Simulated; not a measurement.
# HfS2 (P-3m1): notebook

One crystal, HfS2, is run at these levels: HSE06 form with a typed share of exact exchange; tasks: single point.

Program: an electronic-structure code. These are calculated values, not measurements. Logs are shortened: lines on timing, memory, paths and dates and some standing lists are left out, and cuts for length are marked.

### 1 The structure

Symmetry: P-3m1, No. 164, trigonal system. Conventional cell: a = 3.640 Å, b = 3.640 Å, c = 6.056 Å, α = 90.00°, β = 90.00°, γ = 120.00°. Around Hf (site symmetry -3m) lie 6 S at 2.54 Å. S (site symmetry 3m) has 3 Hf at 2.54 Å as nearest neighbours.

The cell is a database's computed one.

### 2 Single point, HSE06 form with a typed share of exact exchange

The input, input.yaml:

```yaml
crystal:
  lattice:
    - [3.63966418, 0.0, 0.0]
    - [-1.81983209, 3.1520416411, 0.0]
    - [0.0, 0.0, 6.05556247]
  atoms:
    - { symbol: Hf, position: [0.0, 0.0, 0.0] }
    - { symbol: S, position: [0.3333333333, 0.6666666667, 0.23604795] }
    - { symbol: S, position: [0.6666666667, 0.3333333333, 0.76395205] }
hamiltonian:
  xc: { exchange: pbe, correlation: pbe, exx: { coeff: 0.25, omega: 0.4 } }
  pseudopotentials: { kind: paw }
kpoints:
  mp_grid: { grid: [4, 4, 3] }
scf:
  occupations: { method: fermi_dirac, width: 0.05 }
output:
  forces: true
  stress: true
  eigenvalues: true
```

Potentials or basis: built-in PAW.

Run with:

```
> dft run input.yaml --threads 2 --pin off --max-ram 5632MiB --backend cpu --events-out ev --progress --plain --runs-dir out
```

The log of the run:

```text
Warning: output.stress: scf.convergence.dr2_threshold = 1e-7 eV (the SCF's general default) is looser than the 3e-10 eV advised for a printed stress (1e-10 eV for each atom of the cell: 3). What an SCF threshold leaves in a stress goes as its square root, and in the free energy as the threshold itself, and one threshold admits the most on a small cell: of the crystals measured, under no hybrid functional and no lock of the moments, on runs that ended without the residual-converged pass, on stresses that held no estimate of that error, the worst erred by over 100 MPa in a component at 1e-7 eV an atom and by under 5 at 1e-10. Set scf.convergence.dr2_threshold to 3e-10 eV or tighter. The threshold is an SCF's pass mark: one that does not reach it within its budget of iterations ends unconverged, or closes short of it on a stop that the run arms, and scf.convergence.dr2_threshold's page says what that costs each kind of run
Warning: output.stress: scf.exx.energy_threshold = 1e-6 eV is looser than the 3e-8 eV advised for a stress under a hybrid functional (1e-8 eV for each atom of the cell: 3). Every SCF of the exchange loop can meet its threshold on dr2 while the loop round them stops early: no threshold on dr2 bounds what that leaves in the stress. Set scf.exx.energy_threshold to 3e-8 eV or tighter. The threshold is the loop's pass mark: a loop that does not reach it within its budget of cycles ends unconverged, and scf.exx.energy_threshold's page has the law
Warning: RAYON_NUM_THREADS=2 ignored (pool sized by the plan → 2); use --threads N
Engine: dft, x86_64-unknown-linux-gnu
Pseudopotentials: kind: paw
Pseudopotential: Hf, paw, valence charge 26, recommended cutoff 420 eV (normal), Hf.paw
Pseudopotential: S, paw, valence charge 6, recommended cutoff 420 eV (normal), S.paw
Functional definition: unnamed
  parameter a_1 = 0.25
  parameter omega_1 = 0.4/angstrom
  exchange = pbe_x + (-a_1)*pbe_x_sr(omega_1) + a_1*exact_x_sr(omega_1)
  correlation = pbe_c
Crystal: 3 atoms, lattice volume = 69.472 Å³
Basis set: ecut = 420 eV, 1317 PW (Γ), exchange–correlation on 50×50×90 points (8 copies of the dense FFT grid, shifted against one another)
Bands: 23, of which v1, the nominal top of the filled ones, is band 19 counted from 1 (18 counted from 0)
Symmetry: 12 space group operations
Space group: P-3m1 (ITA 164), of the structure as read, at distance tolerance 4.1e-5 Å
k-points: 9 of 48
Non-local potential: Hf, projectors of the file, l = 0: 3, l = 1: 2, l = 2: 2, l = 3: 3
Non-local potential: S, projectors of the file, l = 0: 2, l = 1: 2, l = 2: 2
PAW form: soft (Blöchl's): semilocal exchange-correlation on the pseudo side does not see the compensation charge
PAW frozen core: Hf, regenerated for the run's functional, and the local potential with it (the file was generated under x = pbe(κ = 0.804, μ = 0.2195149727645171), c = pbe(β = 0.06672455060314922))
PAW frozen core: S, regenerated for the run's functional, and the local potential with it (the file was generated under x = pbe(κ = 0.804, μ = 0.2195149727645171), c = pbe(β = 0.06672455060314922))
PAW one-centre angular grid: Hf, 590 points (default); XC on 64 Gauss nodes
PAW one-centre angular grid: S, 110 points (default); XC on 64 Gauss nodes
Initial density: superposition of atomic densities (neutral atoms: chi_scale 0, normalization atom), corrected by the library's trained network
Initial wavefunctions: pseudopotential atomic-orbital guess
Functional: x = pbe(κ = 0.804, μ = 0.2195149727645171), c = pbe(β = 0.06672455060314922), warm-up for x = pbe(κ = 0.804, μ = 0.2195149727645171) + 0.25 (exact − pbe) at short range (hse, ω = 0.4 Å⁻¹), c = pbe(β = 0.06672455060314922)
SCF iter   1: F=—  HF=-17530.109170 eV  |F-HF|=—  |Δ(HF+E_count)|=         —  Δρ=1.68e-3  dr2=1.30e-3  ethr=1.77e-3  ⟨swp⟩=7.1  Hψ=846  notcnv=0
preconditioner: auto → none  [insulator: Δε(μ)=1.248 eV  Ē_g=11.753 eV  σ=0.050 eV  W_gap=1.00  n_scr=22 (ndim 8)  ℏωp=24.4 eV  f_vac=0.109  D(μ)=0.00/eV (n_scr^D=0)]
SCF iter   2: F=—  HF=-17530.109420 eV  |F-HF|=—  |Δ(HF+E_count)|=   2.50e-4  Δρ=7.55e-4  dr2=2.25e-4  ethr=3.41e-6  ⟨swp⟩=4.0  Hψ=725  notcnv=0
SCF iter   3: F=-17530.109678 eV  HF=-17530.109600 eV  |F-HF|=7.82e-5  |Δ(HF+E_count)|=   1.80e-4  Δρ=3.69e-4  dr2=5.22e-5  ethr=5.93e-7  ⟨swp⟩=3.2  Hψ=520  notcnv=0
SCF 1 stopped early in 3 iterations: F = -17530.109678 eV  dr2 = 5.22e-5
Initial density: handed on by an earlier stage of this run
Initial wavefunctions: those handed on with the density
Functional: x = pbe(κ = 0.804, μ = 0.2195149727645171) + 0.25 (exact − pbe) at short range (hse, ω = 0.4 Å⁻¹), c = pbe(β = 0.06672455060314922)
Exchange kernel: α = 0.2500, screened, ω = 0.4000 Å⁻¹, Wigner–Seitz truncation, v(0) = 282.7334 eV·Å³, q-mesh 4×4×3, nearest image of the exchange supercell L = 14.56 Å, pair-density grid 18×18×27, without the augmentation charges, whose exchange is taken in its separable form by FFT convolution over the k-point mesh (sized by the pseudopotential files, 24×24×45 at the most), smooth part of the exact exchange by density-matrix convolution
Frozen-core exchange: fock
SCF iter   1: F=—  HF=-17531.718586 eV  |F-HF|=—  |Δ(HF+E_count)|=         —  Δρ=5.42e-3  dr2=3.44e-2  ethr=1.37e-6  ⟨swp⟩=7.7  Hψ=1050  notcnv=0
preconditioner: auto → none  [insulator: Δε(μ)=1.823 eV  Ē_g=14.279 eV  σ=0.050 eV  W_gap=1.00  n_scr=22 (ndim 8)  ℏωp=24.4 eV  f_vac=0.109  D(μ)=0.00/eV (n_scr^D=0)]
SCF iter   2: F=—  HF=-17531.668832 eV  |F-HF|=—  |Δ(HF+E_count)|=   4.98e-2  Δρ=3.72e-3  dr2=1.44e-2  ethr=1.37e-6  ⟨swp⟩=5.9  Hψ=833  notcnv=0
SCF iter   3: F=—  HF=-17531.665449 eV  |F-HF|=—  |Δ(HF+E_count)|=   3.38e-3  Δρ=1.54e-3  dr2=3.21e-3  ethr=1.37e-6  ⟨swp⟩=4.8  Hψ=690  notcnv=0
SCF iter   4: F=—  HF=-17531.674568 eV  |F-HF|=—  |Δ(HF+E_count)|=   9.12e-3  Δρ=8.90e-4  dr2=4.35e-4  ethr=1.37e-6  ⟨swp⟩=4.0  Hψ=671  notcnv=0
SCF iter   5: F=—  HF=-17531.673995 eV  |F-HF|=—  |Δ(HF+E_count)|=   5.73e-4  Δρ=3.74e-4  dr2=7.55e-5  ethr=1.07e-6  ⟨swp⟩=3.0  Hψ=455  notcnv=0
SCF iter   6: F=—  HF=-17531.673879 eV  |F-HF|=—  |Δ(HF+E_count)|=   1.15e-4  Δρ=1.10e-4  dr2=1.50e-5  ethr=1.28e-7  ⟨swp⟩=4.0  Hψ=576  notcnv=0
SCF iter   7: F=—  HF=-17531.673988 eV  |F-HF|=—  |Δ(HF+E_count)|=   1.08e-4  Δρ=9.51e-5  dr2=1.85e-5  ethr=1.29e-8  ⟨swp⟩=4.4  Hψ=643  notcnv=0
iter 8 solved again at ethr=1.75e-10 eV; its pass at ethr=1.29e-8 eV (dr2=6.67e-8 eV) is discarded
SCF iter   8: F=-17531.673982 eV  HF=-17531.673982 eV  |F-HF|=1.02e-7  |Δ(HF+E_count)|=   6.00e-6  Δρ=1.58e-5  dr2=3.33e-7  ethr=1.75e-10  ⟨swp⟩=4.4  Hψ=1058  notcnv=0  defer=4
SCF 2 stopped early in 8 iterations: F = -17531.673982 eV  dr2 = 3.33e-7
  Residual-converged pass: ⟨swp⟩=3.0  Hψ=410  notcnv=0  max |occ|·‖R‖ = 6.3e-6 eV (tolerance 6.7e-6 eV)  dr2=3.32e-7  dr2_onsite=4.04e-8  max |Δocc| = 1.3e-15
hybrid outer 1: dexx = +1.001e-2 eV, tail = 8.20e-4 eV
Exchange kernel: α = 0.2500, screened, ω = 0.4000 Å⁻¹, Wigner–Seitz truncation, v(0) = 282.7334 eV·Å³, q-mesh 4×4×3, nearest image of the exchange supercell L = 14.56 Å, pair-density grid 18×18×27, without the augmentation charges, whose exchange is taken in its separable form by FFT convolution over the k-point mesh (sized by the pseudopotential files, 24×24×45 at the most), smooth part of the exact exchange by density-matrix convolution
Frozen-core exchange: fock
SCF iter   1: F=—  HF=-17531.673856 eV  |F-HF|=—  |Δ(HF+E_count)|=         —  Δρ=8.11e-5  dr2=6.69e-6  ethr=1.08e-5  ⟨swp⟩=2.8  Hψ=421  notcnv=0
preconditioner: auto → none  [insulator: Δε(μ)=1.762 eV  Ē_g=13.974 eV  σ=0.050 eV  W_gap=1.00  n_scr=22 (ndim 8)  ℏωp=24.4 eV  f_vac=0.110  D(μ)=0.00/eV (n_scr^D=0)]
SCF iter   2: F=—  HF=-17531.673855 eV  |F-HF|=—  |Δ(HF+E_count)|=   1.10e-6  Δρ=2.66e-5  dr2=3.76e-7  ethr=1.72e-8  ⟨swp⟩=3.9  Hψ=464  notcnv=0
SCF iter   3: F=—  HF=-17531.673856 eV  |F-HF|=—  |Δ(HF+E_count)|=   1.03e-6  Δρ=5.30e-6  dr2=2.48e-8  ethr=7.43e-10  ⟨swp⟩=4.2  Hψ=661  notcnv=0  defer=1
SCF iter   4: F=—  HF=-17531.673856 eV  |F-HF|=—  |Δ(HF+E_count)|=   9.72e-9  Δρ=7.54e-7  dr2=1.70e-9  ethr=5.51e-11  ⟨swp⟩=3.7  Hψ=572  notcnv=0  defer=1
SCF iter   5: F=-17531.673856 eV  HF=-17531.673856 eV  |F-HF|=7.68e-10  |Δ(HF+E_count)|=   1.78e-8  Δρ=8.56e-7  dr2=9.57e-10  ethr=1.05e-12 (applied; sched 1.00e-12)  ⟨swp⟩=5.0  Hψ=710  notcnv=0
SCF 3 converged in 5 iterations: F = -17531.673856 eV  dr2 = 9.57e-10
  Residual-converged pass: ⟨swp⟩=2.1  Hψ=378  notcnv=0  max |occ|·‖R‖ = 4.9e-7 eV (tolerance 5.4e-7 eV)  dr2=9.56e-10  dr2_onsite=7.19e-11  max |Δocc| = 8.9e-16
hybrid outer 2: dexx = +1.071e-6 eV, tail = 6.18e-8 eV, Δε = 5.44e-3 eV (about 1.86e-4 eV left of the loop's levels), ΔF = 1.06e-2 eV/Å (tail 1.72e-3)
Exchange kernel: α = 0.2500, screened, ω = 0.4000 Å⁻¹, Wigner–Seitz truncation, v(0) = 282.7334 eV·Å³, q-mesh 4×4×3, nearest image of the exchange supercell L = 14.56 Å, pair-density grid 18×18×27, without the augmentation charges, whose exchange is taken in its separable form by FFT convolution over the k-point mesh (sized by the pseudopotential files, 24×24×45 at the most), smooth part of the exact exchange by density-matrix convolution
Frozen-core exchange: fock
SCF iter   1: F=—  HF=-17531.673856 eV  |F-HF|=—  |Δ(HF+E_count)|=         —  Δρ=3.04e-6  dr2=8.64e-9  ethr=8.13e-10  ⟨swp⟩=8.3  Hψ=543  notcnv=0
preconditioner: auto → none  [insulator: Δε(μ)=1.763 eV  Ē_g=13.972 eV  σ=0.050 eV  W_gap=1.00  n_scr=22 (ndim 8)  ℏωp=24.4 eV  f_vac=0.110  D(μ)=0.00/eV (n_scr^D=0)]
SCF iter   2: F=-17531.673856 eV  HF=-17531.673856 eV  |F-HF|=2.87e-10  |Δ(HF+E_count)|=   1.70e-9  Δρ=6.06e-7  dr2=4.84e-10  ethr=2.10e-11  ⟨swp⟩=3.0  Hψ=466  notcnv=0
SCF 4 converged in 2 iterations: F = -17531.673856 eV  dr2 = 4.84e-10
  Residual-converged pass: ⟨swp⟩=3.0  Hψ=535  notcnv=0  max |occ|·‖R‖ = 8.2e-7 eV (tolerance 8.5e-7 eV)  dr2=4.65e-10  dr2_onsite=6.84e-11  max |Δocc| = 6.0e-18
hybrid outer 3: dexx = +1.033e-9 eV, tail = 1.29e-9 eV, Δε = 1.13e-4 eV (about 2.41e-5 eV left of the loop's levels), ΔF = 9.91e-5 eV/Å (tail 3.41e-4)
hybrid SCF converged: 3 outer / 15 inner (+3 warm-up), last move |dexx| = 1.03e-9 eV, tail = 1.29e-9 eV
Stability not checked: this state was not tested for a lower state beside it, because the functional holds exact exchange (a hybrid, or Hartree-Fock), whose exchange loop this test does not read (fock_operator; see scf.lower_state_search)
Free energy (F): -17531.673856 eV
Frozen-core exchange: fock
Harris-Foulkes:  -17531.673856 eV  (|F-HF|=2.87e-10)
Internal energy: -17531.673856 eV  (E = F + TS)
E sigma→0 (E₀):  -17531.673856 eV
Fermi energy:    8.894201 eV
--- Per-component energies (eV) ---
  E_band       = -307.289006
  E_kinetic    = 630.151843
  E_local      = -8454.684393  (includes V_loc(G=0)·N_el)
  E_nonlocal   = -1201.823280
  E_hartree    = 3898.637570
  E_xc         = -403.153812
  E_vxc        = -358.541532  (∫ρ·V_xc dr)
  E_exx        = -124.340889  (= α·E_x^exact, valence–valence)
  E_paw        = -8081.077953  (= ΣΔE_a)
  E_vpaw       = 1529.014176  (= ΣTr[D̂ρ^β])
  E_aug_tail   = 0.000002  (compensation charges beyond the density's cutoff)
  E_ewald      = -3796.304433
  E_core_change = 0.921487  (= ΣΔE_core)
  E_smearing   = -0.000000  (= −TS)
  E_closure    = 0.000001  (closes the sum)
  Σ components = -17531.673856   (vs F -17531.673856, Δ=0.00e0)
--- Forces (eV/Å), atoms counted from 1 ---
  atom   1  Hf     0.00000000    -0.00000000     0.00000000
  atom   2  S      0.00000000    -0.00000000     0.06598430
  atom   3  S     -0.00000000     0.00000000    -0.06598430
  max |Σ_I F_I| component: 1.39e-17 eV/Å
--- Stress (GPa, compression-positive) ---
        1.597499       0.000000       0.000000
        0.000000       1.597499       0.000000
        0.000000       0.000000       1.330955
  P = ⅓ Tr σ = 1.5087 GPa (15.087 kbar)
--- Band table (eV; the first three rows and the last of 9) ---
  k-point 0: bands = ["-56.8697", "-24.2153", "-24.0729", "-24.0729", "-6.8833", "-6.8482", "-6.8312", "-6.8312", "-6.8260", "-6.8260", "-6.8091", "-6.0694", "-4.2165", "3.2328", "5.1084", "5.1084", "8.0180", "8.0255", "8.0255", "10.6690", "10.6690", "11.4092", "14.2677"]
  k-point 1: bands = ["-56.8697", "-24.2154", "-24.0729", "-24.0729", "-6.8853", "-6.8482", "-6.8312", "-6.8312", "-6.8260", "-6.8260", "-6.8092", "-5.9467", "-4.4313", "3.8829", "5.1293", "5.1293", "6.8567", "7.9561", "7.9561", "10.6446", "10.6446", "11.6395", "14.5829"]
  k-point 2: bands = ["-56.8657", "-24.1953", "-24.1870", "-24.0991", "-6.8632", "-6.8453", "-6.8430", "-6.8312", "-6.8277", "-6.8255", "-6.8182", "-5.3514", "-4.3396", "3.9902", "4.6235", "5.3397", "5.3950", "7.0361", "7.6890", "10.3040", "11.9944", "12.2808", "14.1885"]
  k-point 8: bands = ["-56.8617", "-24.2600", "-24.1740", "-24.1659", "-6.8516", "-6.8436", "-6.8353", "-6.8346", "-6.8304", "-6.8278", "-6.8177", "-4.5156", "-4.4404", "3.7285", "4.2330", "5.1319", "5.7169", "5.9613", "6.7547", "11.2489", "11.6701", "12.8380", "14.1635"]
```

Run time: 18 s. Hardware: 2 threads of Intel Xeon Platinum 8223CL at 3.00GHz (Skylake/Cascade Lake), shared host; peak memory 0.88 GiB.

Results:

```
Free energy            : -17531.6739 eV
Pressure               : 1.5 GPa
Largest force          : 0.066 eV/Å
Band gap on the k mesh : 1.76 eV, indirect (least direct gap 2.61 eV)
```

Forces in eV/Å, atoms in the order of the input:
```
Hf   0.000  0.000  0.000
S    0.000  0.000  0.066
S    0.000  0.000 -0.066
```

Stress tensor (GPa, compression positive):
```
1.60 0.00 0.00
0.00 1.60 0.00
0.00 0.00 1.33
```

Levels at points of the mesh, in eV from the valence-band top:
| k point | band 16 | band 17 | band 18 | band 19 | band 20 | band 21 | band 22 | band 23 |
| --- | --- | --- | --- | --- | --- | --- | --- | --- |
| (0.00, 0.00, 0.00) | -2.92 | -0.01 | 0.00 | 0.00 | 2.64 | 2.64 | 3.38 | 6.24 |
| (0.00, -0.50, 0.00) | -2.58 | -2.46 | -1.82 | -1.31 | 1.86 | 4.84 | 4.85 | 7.15 |

Caveat: the k mesh is coarse (spacing up to 0.50 Å⁻¹), so the values aren't converged, least of all with exact exchange; odd divisions of the mesh miss points on the zone boundary, where band edges often lie, so the gap on the mesh can be too wide; spin-orbit coupling is left out, which moves the levels of the heavy elements; the PAW data sets come from PBE, with cores solved anew for the run's functional, which leaves a small shift of forces and pressure; the thresholds are loose for stress.

### 3 Single point, HSE06 form with a typed share of exact exchange

Changes to input.yaml since step 2:

```diff
@@ -10,3 +10,3 @@
 hamiltonian:
-  xc: { exchange: pbe, correlation: pbe, exx: { coeff: 0.25, omega: 0.4 } }
+  xc: { exchange: pbe, correlation: pbe, exx: { coeff: 0.25, omega: 0.6 } }
   pseudopotentials: { kind: paw }
```

Potentials or basis: built-in PAW.

Run with:

```
> dft run input.yaml --threads 2 --pin off --max-ram 5632MiB --backend cpu --events-out ev --progress --plain --runs-dir out
```

Run time: 20 s. Hardware: 2 threads of Intel Xeon Platinum 8223CL at 3.00GHz (Skylake/Cascade Lake), shared host; peak memory 0.88 GiB.

Results (log left out):

- Free energy: -17531.4962 eV
- Pressure: 1.7 GPa
- Largest force: 0.103 eV/Å
- Band gap on the k mesh: 1.57 eV, indirect (least direct gap 2.39 eV)

Forces in eV/Å, atoms in the order of the input:
```
Hf   0.000  0.000  0.000
S    0.000  0.000  0.103
S    0.000  0.000 -0.103
```

Stress tensor (GPa, compression positive):
```
1.81 0.00 0.00
0.00 1.81 0.00
0.00 0.00 1.58
```

Levels at points of the mesh, in eV from the valence-band top:
| k point | band 17 | band 18 | band 19 | band 20 | band 21 | band 22 |
| --- | --- | --- | --- | --- | --- | --- |
| (0.00, 0.00, 0.00) | -0.01 | 0.00 | 0.00 | 2.42 | 2.42 | 3.14 |
| (0.00, -0.50, 0.00) | -2.41 | -1.77 | -1.27 | 1.66 | 4.57 | 4.58 |

Caveat: the k mesh is coarse (spacing up to 0.50 Å⁻¹), so the values aren't converged, least of all with exact exchange; odd divisions of the mesh miss points on the zone boundary, where band edges often lie, so the gap on the mesh can be too wide; spin-orbit coupling is left out, which moves the levels of the heavy elements; the PAW data sets come from PBE, with cores solved anew for the run's functional, which leaves a small shift of forces and pressure; the thresholds are loose for stress.
